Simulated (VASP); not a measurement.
# LiBr: parallel tempering

LiBr, Fm-3m (no. 225), 8 atoms in the cell. PBE, parallel tempering; PAW potentials Br, Li (PBE set).

Ensemble: parallel tempering; Temperatures (K): 300, 330, 363, 399; Steps between swap attempts: 5.

## Input

01/INCAR:
```
GGA = PE
PREC = Normal
ENCUT = 220
EDIFF = 1e-05
NELMIN = 4
NELM = 60
ALGO = Normal
LREAL = Auto
LASPH = .TRUE.
ISMEAR = 0
SIGMA = 0.05
ISYM = 0
LWAVE = .FALSE.
LCHARG = .FALSE.
IBRION = 0
NSW = 400
POTIM = 1.0
ISIF = 2
RANDOM_SEED = 331027 0 0
MDALGO = 1
ANDERSEN_PROB = 0.1
IMAGES = 4
LTEMPER = .TRUE.
NTEMPER = 5
TEBEG = 300
TEEND = 300
```

02/INCAR:
```
GGA = PE
PREC = Normal
ENCUT = 220
EDIFF = 1e-05
NELMIN = 4
NELM = 60
ALGO = Normal
LREAL = Auto
LASPH = .TRUE.
ISMEAR = 0
SIGMA = 0.05
ISYM = 0
LWAVE = .FALSE.
LCHARG = .FALSE.
IBRION = 0
NSW = 400
POTIM = 1.0
ISIF = 2
RANDOM_SEED = 331028 0 0
MDALGO = 1
ANDERSEN_PROB = 0.1
IMAGES = 4
LTEMPER = .TRUE.
NTEMPER = 5
TEBEG = 330
TEEND = 330
```

03/INCAR:
```
GGA = PE
PREC = Normal
ENCUT = 220
EDIFF = 1e-05
NELMIN = 4
NELM = 60
ALGO = Normal
LREAL = Auto
LASPH = .TRUE.
ISMEAR = 0
SIGMA = 0.05
ISYM = 0
LWAVE = .FALSE.
LCHARG = .FALSE.
IBRION = 0
NSW = 400
POTIM = 1.0
ISIF = 2
RANDOM_SEED = 331029 0 0
MDALGO = 1
ANDERSEN_PROB = 0.1
IMAGES = 4
LTEMPER = .TRUE.
NTEMPER = 5
TEBEG = 363
TEEND = 363
```

04/INCAR:
```
GGA = PE
PREC = Normal
ENCUT = 220
EDIFF = 1e-05
NELMIN = 4
NELM = 60
ALGO = Normal
LREAL = Auto
LASPH = .TRUE.
ISMEAR = 0
SIGMA = 0.05
ISYM = 0
LWAVE = .FALSE.
LCHARG = .FALSE.
IBRION = 0
NSW = 400
POTIM = 1.0
ISIF = 2
RANDOM_SEED = 331030 0 0
MDALGO = 1
ANDERSEN_PROB = 0.1
IMAGES = 4
LTEMPER = .TRUE.
NTEMPER = 5
TEBEG = 399
TEEND = 399
```

INCAR:
```
SYSTEM = LiBr
ALGO = Normal ; ANDERSEN_PROB = 0.1
EDIFF = 1E-5 ; ENCUT = 220
GGA = PE ; IBRION = 0
IMAGES = 4 ; ISIF = 2
ISMEAR = 0 ; ISYM = 0
LASPH = .TRUE. ; LCHARG = .FALSE.
LREAL = Auto ; LTEMPER = .TRUE.
LWAVE = .FALSE. ; MDALGO = 1
NELM = 60 ; NELMIN = 4
NSW = 400 ; NTEMPER = 5
POTIM = 1.0 ; PREC = Normal
RANDOM_SEED = 331027 0 0 ; SIGMA = 0.05
TEBEG = 300 ; TEEND = 300
```

KPOINTS:
```
k-points
0
Monkhorst-Pack
  2 2 2
```

01/POSCAR:
```
LiBr
1.0
    5.5013000000      0.0000000000      0.0000000000
    0.0000000000      5.5013000000      0.0000000000
    0.0000000000      0.0000000000      5.5013000000
Br Li
4 4
Direct
    0.5000000000      0.0000000000      0.0000000000
    0.5000000000      0.5000000000      0.5000000000
    0.0000000000      0.0000000000      0.5000000000
    0.0000000000      0.5000000000      0.0000000000
    0.0000000000      0.0000000000      0.0000000000
    0.0000000000      0.5000000000      0.5000000000
    0.5000000000      0.0000000000      0.5000000000
    0.5000000000      0.5000000000      0.0000000000
```

02/POSCAR:
```
LiBr
1.0
    5.5013000000      0.0000000000      0.0000000000
    0.0000000000      5.5013000000      0.0000000000
    0.0000000000      0.0000000000      5.5013000000
Br Li
4 4
Direct
    0.5000000000      0.0000000000      0.0000000000
    0.5000000000      0.5000000000      0.5000000000
    0.0000000000      0.0000000000      0.5000000000
    0.0000000000      0.5000000000      0.0000000000
    0.0000000000      0.0000000000      0.0000000000
    0.0000000000      0.5000000000      0.5000000000
    0.5000000000      0.0000000000      0.5000000000
    0.5000000000      0.5000000000      0.0000000000
```

03/POSCAR:
```
LiBr
1.0
    5.5013000000      0.0000000000      0.0000000000
    0.0000000000      5.5013000000      0.0000000000
    0.0000000000      0.0000000000      5.5013000000
Br Li
4 4
Direct
    0.5000000000      0.0000000000      0.0000000000
    0.5000000000      0.5000000000      0.5000000000
    0.0000000000      0.0000000000      0.5000000000
    0.0000000000      0.5000000000      0.0000000000
    0.0000000000      0.0000000000      0.0000000000
    0.0000000000      0.5000000000      0.5000000000
    0.5000000000      0.0000000000      0.5000000000
    0.5000000000      0.5000000000      0.0000000000
```

04/POSCAR:
```
LiBr
1.0
    5.5013000000      0.0000000000      0.0000000000
    0.0000000000      5.5013000000      0.0000000000
    0.0000000000      0.0000000000      5.5013000000
Br Li
4 4
Direct
    0.5000000000      0.0000000000      0.0000000000
    0.5000000000      0.5000000000      0.5000000000
    0.0000000000      0.0000000000      0.5000000000
    0.0000000000      0.5000000000      0.0000000000
    0.0000000000      0.0000000000      0.0000000000
    0.0000000000      0.5000000000      0.5000000000
    0.5000000000      0.0000000000      0.5000000000
    0.5000000000      0.5000000000      0.0000000000
```

Commands:
```
cat potpaw_PBE.64/Br/POTCAR potpaw_PBE.64/Li/POTCAR > POTCAR
mpirun -np 4 vasp_std > vasp.out
```

## Result

Mean potential energy by target temperature, over all images (they swap their temperatures):

| Target temperature (K) | Mean potential energy (eV/atom) |
|---|---|
| 300 | -3.2933 |
| 330 | -3.2893 |
| 363 | -3.2879 |
| 399 | -3.2861 |

01/OSZICAR:
```
N       E                     dE             d eps       ncg     rms          rms(c)
DAV:   1     0.110185346828E+03    0.11019E+03   -0.80367E+03   184   0.614E+02
DAV:   2    -0.181782168332E+02   -0.12836E+03   -0.12494E+03   236   0.154E+02
DAV:   3    -0.265214844062E+02   -0.83433E+01   -0.83223E+01   208   0.453E+01
DAV:   4    -0.266018498412E+02   -0.80365E-01   -0.80347E-01   198   0.515E+00
DAV:   5    -0.266030603618E+02   -0.12105E-02   -0.12105E-02   203   0.606E-01    0.379E+00
DAV:   6    -0.264907975938E+02    0.11226E+00   -0.30025E-01   188   0.231E+00    0.252E+00
DAV:   7    -0.265118426550E+02   -0.21045E-01   -0.17791E-01   208   0.196E+00    0.853E-01
DAV:   8    -0.265203310325E+02   -0.84884E-02   -0.11466E-02   168   0.605E-01    0.795E-02
DAV:   9    -0.265207423113E+02   -0.41128E-03   -0.34654E-04   208   0.102E-01    0.400E-02
DAV:  10    -0.265208646642E+02   -0.12235E-03   -0.17268E-04   173   0.817E-02    0.130E-02
DAV:  11    -0.265208649677E+02   -0.30348E-06   -0.29064E-06   129   0.805E-03
      1 T=   300. E= -.26249417E+02 F= -.26520865E+02 E0= -.26520865E+02  EK= 0.27145E+00 SP= 0.00E+00 SK= 0.00E+00
[... left out ...]
    371 T=   556. E= -.25842022E+02 F= -.26345161E+02 E0= -.26345161E+02  EK= 0.50314E+00 SP= 0.00E+00 SK= 0.00E+00
    399 T=   231. E= -.25997356E+02 F= -.26206583E+02 E0= -.26206583E+02  EK= 0.20923E+00 SP= 0.00E+00 SK= 0.00E+00
[... last step whole ...]
       N       E                     dE             d eps       ncg     rms          rms(c)
DAV:   1    -0.262011921290E+02    0.53908E-02   -0.32648E-02   168   0.104E+00    0.110E-01
DAV:   2    -0.262013210279E+02   -0.12890E-03   -0.21422E-03   208   0.237E-01    0.336E-02
DAV:   3    -0.262013107369E+02    0.10291E-04   -0.49575E-05   203   0.404E-02    0.242E-02
DAV:   4    -0.262013070941E+02    0.36428E-05   -0.16027E-05   139   0.236E-02
    400 T=   389. E= -.25849378E+02 F= -.26201307E+02 E0= -.26201307E+02  EK= 0.35193E+00 SP= 0.00E+00 SK= 0.00E+00
```

Limits: 400 fs of 8 atoms are too short for converged averages.

VASP 6.6.1 took 815 s on 4 cores (Intel Xeon 6975P-C (Granite Rapids)), a shared host.
